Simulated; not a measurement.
ZrH: do energies and stresses tell the same story?

These are results of DFT r2SCAN, scalar-relativistic, plane waves, PAW, not measurements.

Plane waves to 500 eV, a k mesh through Γ of 14×14×8 on the computed 4-atom cell and Gaussian smearing (0.10 eV); no spin polarisation.

Relaxed cell: P4_2/mmc, a = 3.243 Å, b = 3.243 Å, c = 4.982 Å, α = 90.00°, β = 90.00°, γ = 90.00°, 4 atoms in the primitive cell. Whether it is the stable form of this composition wasn't checked.

Energies at zero smearing and pressures from the stress tensor, at volumes with shape and atoms relaxed:
```csv
V (Å³/atom),E − E(first) (meV/atom),P (GPa)
11.528,0.00,19.01
11.921,-39.33,13.20
12.314,-65.34,8.16
12.707,-79.78,3.79
13.100,-84.24,0.00
13.493,-80.01,-3.30
13.886,-68.24,-6.18
14.410,-42.46,-9.46
```

**Question.** Check P = −dE/dV between neighbouring volumes, and get the bulk modulus from the pressures alone.

**Answer.** With 1 eV/Å³ = 160.2 GPa:
```
middle V (Å³/atom)  −ΔE/ΔV (GPa) mean P (GPa)
            11.725        16.035        16.107
            12.118        10.601        10.682
            12.511         5.890         5.978
            12.904         1.816         1.898
            13.297        -1.723        -1.649
            13.690        -4.797        -4.739
            14.148        -7.883        -7.819
```

The two differ by 0.09 GPa at most. The mean of two end pressures misses the average over a step by about ΔV² P″/12, up to 0.07 GPa here; with that taken off 0.04 GPa remains. The stress is the derivative of the free energy, not of the energy at zero smearing, and with free energies 0.00 GPa remains. Around V = 13.100 Å³/atom, the two neighbours give B = −V ΔP/ΔV = 13.100 × 7.09 / 0.786 = 118.2 GPa, against B0 = 118.0 GPa from the Birch–Murnaghan fit of the energies.

Wall time of the runs with 4 atoms in the input, where recorded: r2SCAN fixed-volume relaxation (7 runs), 66 to 94 s each; r2SCAN single point, 93 s; r2SCAN cell relaxation, 1.7 min. They ran on one thread of Arm Neoverse V1. Launch command: `dft run input.yaml --threads 1 --pin off --max-ram 2560MiB --backend cpu --events-out ev --progress --plain --runs-dir out`. The times give a sense of scale, and aren't a controlled comparison. The hosts were shared, and the program was a development build.
